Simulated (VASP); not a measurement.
# CClF3 (Cmc2_1) in VASP: electric field gradients with r2SCAN

Aim: the electric field gradients of CClF3 with r2SCAN.

Program: VASP 6.6.1. These are calculated values, not measurements. Logs are shortened: lines on timing, memory, paths and dates and some standing lists are left out, and cuts for length are marked.

**1. Starting point**

Symmetry: Cmc2_1, No. 36, orthorhombic system. Conventional cell: a = 7.172 Å, b = 9.553 Å, c = 4.679 Å, α = 90.00°, β = 90.00°, γ = 90.00°. C (site symmetry m) has 3 F at 1.34 Å as nearest neighbours. Around Cl (site symmetry m) lie 1 C at 1.74 Å. F (site symmetry m) has 1 C at 1.34 Å as nearest neighbours. Around F (site symmetry 1) lie 1 C at 1.34 Å.

The cell comes from a database or a generator and needn't be the stable form of this composition.

**2. Electric field gradients, r2SCAN**

The input, INCAR:

```
SYSTEM = CClF3
ALGO = Normal ; EDIFF = 1E-7
ENCUT = 520 ; ISIF = 2
ISMEAR = -1 ; LASPH = .True.
LCHARG = .False. ; LEFG = .True.
LMIXTAU = .True. ; LREAL = .False.
LWAVE = .False. ; METAGGA = R2SCAN
NELM = 80 ; PREC = Accurate
SIGMA = 0.02
```

The input, KPOINTS:

```
k-points
0
Gamma
  4 4 5
  0 0 0
```

The input, POSCAR:

```
CClF3
1.0
    3.5860080500     -4.7762632100      0.0000000000
    3.5860080500      4.7762632100      0.0000000000
    0.0000000000      0.0000000000      4.6791897900
C Cl F
2 2 6
Direct
    0.3103661200      0.6896338800      0.9986446100
    0.6896338800      0.3103661200      0.4986446100
    0.1339337800      0.8660662200      0.9037435900
    0.8660662200      0.1339337800      0.4037435900
    0.3254188000      0.6745812000      0.2837098500
    0.6745812000      0.3254188000      0.7837098500
    0.5265447000      0.7764149800      0.8942009800
    0.4734553000      0.2235850200      0.3942009800
    0.2235850200      0.4734553000      0.8942009800
    0.7764149800      0.5265447000      0.3942009800
```

Potentials or basis: VASP PAW PBE potentials, release 64 (C, Cl, F).

On the command line:

```
> cat potpaw_PBE.64/C/POTCAR potpaw_PBE.64/Cl/POTCAR potpaw_PBE.64/F/POTCAR > POTCAR
> mpirun -np 1 vasp_std > vasp.out
```

OUTCAR:

```text
SYSTEM = CClF3
   EDIFF = 1E-7
   ENCUT = 520
   ISIF = 2
   ISMEAR = -1
   LASPH = .True.
   LREAL = .False.
   METAGGA = R2SCAN
   NELM = 80
   PREC = Accurate

 ion  position               nearest neighbor table
   1  0.310  0.690  0.999-   5 1.34   7 1.34   9 1.34   3 1.74
   2  0.690  0.310  0.499-   6 1.34   8 1.34  10 1.34   4 1.74
   3  0.134  0.866  0.904-   1 1.74
   4  0.866  0.134  0.404-   2 1.74
   5  0.325  0.675  0.284-   1 1.34
   6  0.675  0.325  0.784-   2 1.34
   7  0.527  0.776  0.894-   1 1.34
   8  0.473  0.224  0.394-   2 1.34
   9  0.224  0.473  0.894-   1 1.34
  10  0.776  0.527  0.394-   2 1.34

  LATTYP: Found a base centered orthorhombic cell.
 ALAT       =     7.1720161000
 B/A-ratio  =     1.3319164774
 C/A-ratio  =     0.6524232133

  Lattice vectors:

 A1 = (   3.5860080500,  -4.7762632100,   0.0000000000)
 A2 = (   3.5860080500,   4.7762632100,   0.0000000000)
 A3 = (   0.0000000000,   0.0000000000,   4.6791897900)

Analysis of symmetry for initial positions (statically):
=====================================================================
 Subroutine PRICEL returns:
 Original cell was already a primitive cell.

 Routine SETGRP: Setting up the symmetry group for a
 base centered orthorhombic supercell.

 Subroutine GETGRP returns: Found  4 space group operations
 (whereof  2 operations were pure point group operations)
 out of a pool of  8 trial point group operations.

The static configuration has the point symmetry C_1h.
 The point group associated with its full space group is C_2v.

Analysis of symmetry for dynamics (positions and initial velocities):
=====================================================================
 Subroutine PRICEL returns:
 Original cell was already a primitive cell.

 Routine SETGRP: Setting up the symmetry group for a
 base centered orthorhombic supercell.

 Subroutine GETGRP returns: Found  4 space group operations
 (whereof  2 operations were pure point group operations)
 out of a pool of  8 trial point group operations.

The dynamic configuration has the point symmetry C_1h.
 The point group associated with its full space group is C_2v.

 Subroutine INISYM returns: Found  4 space group operations
 (whereof  2 operations are pure point group operations),
 and found     1 'primitive' translations

----------------------------------------------------------------------------------------

                                     Primitive cell

  volume of cell :     160.2877

  direct lattice vectors                    reciprocal lattice vectors
     3.586008050 -4.776263210  0.000000000     0.139430808 -0.104684348  0.000000000
     3.586008050  4.776263210  0.000000000     0.139430808  0.104684348  0.000000000
     0.000000000  0.000000000  4.679189790     0.000000000  0.000000000  0.213712212

  length of vectors
     5.972616176  5.972616176  4.679189790     0.174355278  0.174355278  0.213712212

  position of ions in fractional coordinates (direct lattice)
     0.310366120  0.689633880  0.998644610
     0.689633880  0.310366120  0.498644610
     0.133933780  0.866066220  0.903743590
     0.866066220  0.133933780  0.403743590
     0.325418800  0.674581200  0.283709850
     0.674581200  0.325418800  0.783709850
     0.526544700  0.776414980  0.894200980
     0.473455300  0.223585020  0.394200980
     0.223585020  0.473455300  0.894200980
     0.776414980  0.526544700  0.394200980

  ion indices of the primitive-cell ions
   primitive index   ion index
                 1           1
                 2           2
                 3           3
                 4           4
                 5           5
                 6           6
                 7           7
                 8           8
                 9           9
                10          10
[... 80 lines left out ...]
   NUPDOWN=      -1.0000    fix difference up-down
   EMIN   =  10.00;   EMAX   =-10.00  energy-range for DOS
   EFERMI =   0.00;   METHOD = LEGACY
   ISMEAR =    -1;   SIGMA  =   0.02  broadening in eV -4-tet -1-fermi 0-gaus
   EFERMI_NEDOS =   21; number of points for ismear=-14 and -15
   IALGO  =     38    algorithm
   IMIX   =      4    mixing-type and parameters
     AMIX     =   0.40;   BMIX     =  1.00
     AMIX_MAG =   1.60;   BMIX_MAG =  1.00
  volume/ion in A,a.u.               =      16.03       108.17
  Fermi-wavevector in a.u.,A,eV,Ry     =   1.205502  2.278069 19.772478  1.453236
  Thomas-Fermi vector in A             =   2.341197
   LORBIT       =      0    0 simple, 1 ext, 2 COOP (PROOUT), +10 PAW based schemes
   METAGGA = R2SCAN    functional components
   LHFCALC =     F    Hartree Fock is set to
   AEXX    =    0.0000 exact exchange contribution
   IVDW    =     0    specifies the selected vdW correction
   LEPSILON=     F    determine dielectric tensor
   LRPA    =     F    only Hartree local field effects (RPA)
 non-spin polarized calculation
  energy-cutoff  :      520.00
  volume of cell :      160.29
 maximum number of plane-waves:      4340
 NGX is ok and might be reduce to    48
   NGX = 23   NGY = 23   NGZ = 17

 number of electron      64.0000007 magnetization

 Free energy of the ion-electron system (eV)
  ---------------------------------------------------
  ext. energy  EPLUGINS =         0.00000000
  ---------------------------------------------------
  free energy    TOTEN  =       -65.41272386 eV

  energy without entropy =      -65.41272386  energy(sigma->0) =      -65.41272386

 E-fermi :  -2.2861     XC(G=0):  -8.4613

 val. band max:       -2.8287645006   @ k =   0.5000   0.5000   0.0000
 cond. band min:       4.5186623957   @ k =   0.0000   0.0000   0.0000
 fundamental gap:      7.3474268963
 Fermi energy:        -2.2860713129

 k-point     1 :       0.0000    0.0000    0.0000
  band No.  band energies     occupation
      1     -29.8528      2.00000
      2     -29.7836      2.00000
      3     -27.4105      2.00000
      4     -27.3951      2.00000
      5     -27.3925      2.00000
      6     -27.3619      2.00000
[... 850 lines left out ...]
     37       8.1216      0.00000
     38       8.1364      0.00000

------------------------ aborting loop because EDIFF is reached ----------------------------------------

  FORCE on cell =-STRESS in cart. coord.  units (eV):
  Direction    XX          YY          ZZ          XY          YZ          ZX
  --------------------------------------------------------------------------------------
  -------------------------------------------------------------------------------------
  Total        0.0465692      0.0998876      0.0518878      0.0000000      0.0000000      0.0000000
  in kB        0.4654889      0.9984396      0.5186511      0.0000000      0.0000000      0.0000000
  external PRESSURE =       0.6608599 kB  Pullay stress =       0.0000000 kB

 VOLUME and BASIS-vectors are now :
 -----------------------------------------------------------------------------
  energy-cutoff  :      520.00
  volume of cell :      160.29
      direct lattice vectors                 reciprocal lattice vectors
     3.586008050 -4.776263210  0.000000000     0.139430808 -0.104684348  0.000000000
     3.586008050  4.776263210  0.000000000     0.139430808  0.104684348  0.000000000
     0.000000000  0.000000000  4.679189790     0.000000000  0.000000000  0.213712212

 POSITION                                       TOTAL-FORCE (eV/Angst)
 -----------------------------------------------------------------------------------
      3.58601      1.81148      4.67285        -0.000000      0.016823     -0.011310
      3.58601     -1.81148      2.33325        -0.000000     -0.016823     -0.011310
      3.58601      3.49686      4.22879        -0.000000     -0.000428      0.002824
      3.58601     -3.49686      1.88919        -0.000000      0.000428      0.002824
      3.58601      1.66769      1.32753        -0.000000     -0.001823      0.034851
      3.58601     -1.66769      3.66713        -0.000000      0.001823      0.034851
      4.67242      1.19345      4.18414         0.027619     -0.025010     -0.013182
      2.49959     -1.19345      1.84454        -0.027619      0.025010     -0.013182
      2.49959      1.19345      4.18414        -0.027619     -0.025010     -0.013182
      4.67242     -1.19345      1.84454         0.027619      0.025010     -0.013182
 -----------------------------------------------------------------------------------
    total drift:                                0.000000     -0.000000     -0.000698

  FREE ENERGIE OF THE ION-ELECTRON SYSTEM (eV)
  ---------------------------------------------------
  free  energy   TOTEN  =       -65.4127238644 eV

  energy  without entropy=      -65.4127238644  energy(sigma->0) =      -65.41272386

 Electric field gradients (V/A^2)
---------------------------------------------------------------------
 ion       V_xx      V_yy      V_zz      V_xy      V_xz      V_yz
---------------------------------------------------------------------
   1       6.313   -11.548     5.234     0.000    -0.000     4.623
   2       6.313   -11.548     5.234    -0.000    -0.000    -4.623
   3    -193.845   344.995  -151.151     0.000     0.000  -140.403
   4    -193.845   344.995  -151.151    -0.000    -0.000   140.403
   5    -143.214  -138.411   281.625     0.000     0.000   -56.783
   6    -143.214  -138.411   281.625    -0.000     0.000    56.783
   7     134.060   -44.706   -89.354  -167.219  -122.569    74.581
   8     134.060   -44.706   -89.354  -167.219   122.569   -74.581
   9     134.060   -44.706   -89.354   167.219   122.569    74.581
  10     134.060   -44.706   -89.354   167.219  -122.569   -74.581
---------------------------------------------------------------------

 Electric field gradients after diagonalization (V/A^2)
 (convention: |V_zz| > |V_xx| > |V_yy|)
----------------------------------------------------------------------
 ion       V_xx      V_yy      V_zz     asymmetry (V_yy - V_xx)/ V_zz
----------------------------------------------------------------------
   1       6.424     6.313   -12.737       0.009
   2       6.424     6.313   -12.737       0.009
   3    -193.845  -188.127   381.972       0.015
   4    -193.845  -188.127   381.972       0.015
   5    -145.952  -143.214   289.166       0.009
   6    -145.952  -143.214   289.166       0.009
   7    -145.425  -143.305   288.731       0.007
   8    -145.425  -143.305   288.731       0.007
   9    -145.425  -143.305   288.731       0.007
  10    -145.425  -143.305   288.731       0.007
----------------------------------------------------------------------

           NMR quadrupolar parameters

 Cq : quadrupolar parameter    Cq=e*Q*V_zz/h
 eta: asymmetry parameters     (V_yy - V_xx)/ V_zz
 Q  : nuclear electric quadrupole moment in mb (millibarn)
----------------------------------------------------------------------
 ion       Cq(MHz)       eta       Q (mb)
----------------------------------------------------------------------
   1      -0.031       0.009       1.000
   2      -0.031       0.009       1.000
   3       0.924       0.015       1.000
   4       0.924       0.015       1.000
   5       0.699       0.009       1.000
   6       0.699       0.009       1.000
   7       0.698       0.007       1.000
   8       0.698       0.007       1.000
   9       0.698       0.007       1.000
  10       0.698       0.007       1.000
----------------------------------------------------------------------
```

Wall time 10 min (1 thread of Intel Xeon Platinum 8488C (Sapphire Rapids), shared host); peak memory 0.34 GiB.

Results:

| Item | Value |
| --- | --- |
| Free energy | -65.4127 eV |
| Pressure | 0.1 GPa |
| Largest force | 0.040 eV/Å |
| Band gap on the k mesh | 7.35 eV, indirect (least direct gap 7.36 eV) |

Forces in eV/Å, atoms in the order of the input:
```
C    0.000  0.017 -0.011
C    0.000 -0.017 -0.011
Cl   0.000  0.000  0.003
Cl   0.000  0.000  0.003
F    0.000 -0.002  0.035
F    0.000  0.002  0.035
F    0.028 -0.025 -0.013
F   -0.028  0.025 -0.013
F   -0.028 -0.025 -0.013
F    0.028  0.025 -0.013
```

Levels at points of the mesh, in eV from the valence-band top:
```tsv
k point	band 28	band 29	band 30	band 31	band 32	band 33	band 34	band 35	band 36	band 37
(0.00, 0.00, 0.00)	-1.85	-0.43	-0.27	-0.03	-0.01	7.35	7.59	8.71	9.90	10.17
(0.50, 0.00, 0.00)	-2.13	-0.47	-0.34	-0.15	-0.02	7.60	7.63	9.97	9.99	10.32
(0.50, 0.50, 0.00)	-1.94	-0.53	-0.38	-0.20	0.00	7.56	7.73	10.20	10.54	10.90
```

Electric field gradients, principal values (V/Å²):
```
atom       Vxx       Vyy      Vzz
 1 C     6.313     6.424  -12.737
 2 C     6.313     6.424  -12.737
3 Cl  -188.127  -193.845  381.972
4 Cl  -188.127  -193.845  381.972
 5 F  -143.214  -145.952  289.166
 6 F  -143.214  -145.952  289.166
 7 F  -143.305  -145.425  288.731
 8 F  -143.305  -145.425  288.731
 9 F  -143.305  -145.425  288.731
10 F  -143.305  -145.425  288.731
```

Caveat: the PAW data sets were made with another functional, which shifts forces and pressure a little; an odd mesh through Γ misses points on the zone boundary, where band edges often lie.
